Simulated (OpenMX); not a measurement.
Set up this calculation in OpenMX 3.8.5, as an ASE script.

```yaml
Task: single point
Functional: PBE
Dispersion: D3
Potentials_or_basis: OpenMX 2013 PBE set, Ir7.0-s3p2d2f1, Nb7.0-s3p2d2, grid cutoff 400 Ry
k_mesh: 7 × 7 × 5
Occupations: fermi-dirac, width 0.05 eV
Spin: no spin polarisation
Mixing_scheme: rmm-diisk
SCF_threshold: 1e-08 Ha
Solver: band
Max_SCF_cycles: 100
```

The structure of NbIr lies in NbIr.cif:

```cif
data_NbIr
_cell_length_a 2.85034744
_cell_length_b 2.85034744
_cell_length_c 3.86100000
_cell_angle_alpha 90.00000000
_cell_angle_beta 90.00000000
_cell_angle_gamma 90.00000000
_space_group_name_H-M_alt 'P1'
_space_group_name_Hall 'P 1'
_space_group_IT_number 1
loop_
_space_group_symop_operation_xyz
'x,y,z'
loop_
_atom_site_label
_atom_site_type_symbol
_atom_site_symmetry_multiplicity
_atom_site_Wyckoff_symbol
_atom_site_fract_x
_atom_site_fract_y
_atom_site_fract_z
_atom_site_occupancy
Ir1 Ir 1 a 0.0000000000 0.0000000000 0.0000000000 1
Nb1 Nb 1 a 0.5000000000 0.5000000000 0.5000000000 1
```

One way to write it, as run:

run.py

```python
from ase.io import read
from ase.calculators.openmx import OpenMX
from ase.calculators.mixing import SumCalculator
from dftd3.ase import DFTD3

atoms = read('NbIr.cif')

def calculator():
    omx = OpenMX(
        label='NbIr',
        command='openmx',
        nohup=True,
        xc='GGA-PBE',
        kpts=(7, 7, 5),
        system_currentdirectory='./',
        data_path='./DFT_DATA13',
        level_of_fileout=0,
        definition_of_atomic_species=[['Ir', 'Ir7.0-s3p2d2f1', 'Ir_PBE13'], ['Nb', 'Nb7.0-s3p2d2', 'Nb_PBE13']],
        atoms_speciesandcoordinates_unit='Ang',
        atoms_speciesandcoordinates=[['1', 'Ir', '0', '0', '0', 7.5, 7.5], ['2', 'Nb', '0', '0', '0', 6.5, 6.5]],
        scf_spinpolarization='off',
        scf_electronictemperature=580.226,
        scf_energycutoff=400.0,
        scf_maxiter=100,
        scf_eigenvaluesolver='band',
        scf_mixing_type='rmm-diisk',
        scf_init_mixing_weight=0.05,
        scf_min_mixing_weight=0.001,
        scf_max_mixing_weight=0.3,
        scf_mixing_history=25,
        scf_mixing_startpulay=8,
        scf_criterion=1e-08,
    )
    return SumCalculator([omx, DFTD3(method='pbe', damping='d3zero')])

atoms.calc = calculator()
print('stress_eV_A3', atoms.get_stress().round(8).tolist())
print('forces_eV_A', atoms.get_forces().round(6).tolist())
print('energy_eV', round(atoms.get_potential_energy(), 6))
print('dispersion_eV', round(atoms.calc.mixer.calcs[1].get_potential_energy(atoms), 6))
```

Potentials or basis: OpenMX 2013 PBE set, Ir7.0-s3p2d2f1, Nb7.0-s3p2d2, grid cutoff 400 Ry.

Command:

```sh
$ python run.py > run.log
```

Results of the run:

```json
{
 "Pressure": "2.8 GPa",
 "Largest force": "0.008 eV/Å",
 "Band gap on the k mesh": "none (metal or under the smearing width)",
 "Mulliken charges": "Ir -0.13; Nb +0.13 e",
 "Dispersion energy per atom": "-0.631 eV"
}
```

Caveat: Mulliken charges move with the basis; the basis of atomic orbitals isn't converged, which shifts pressures, moduli and gaps; pairwise dispersion overbinds metals, which lowers pressure and volume.

Run time: 4 min on 1 thread of Intel(R) Xeon(R) 6975P-C (Granite Rapids) (shared host), peak memory 0.84 GiB.
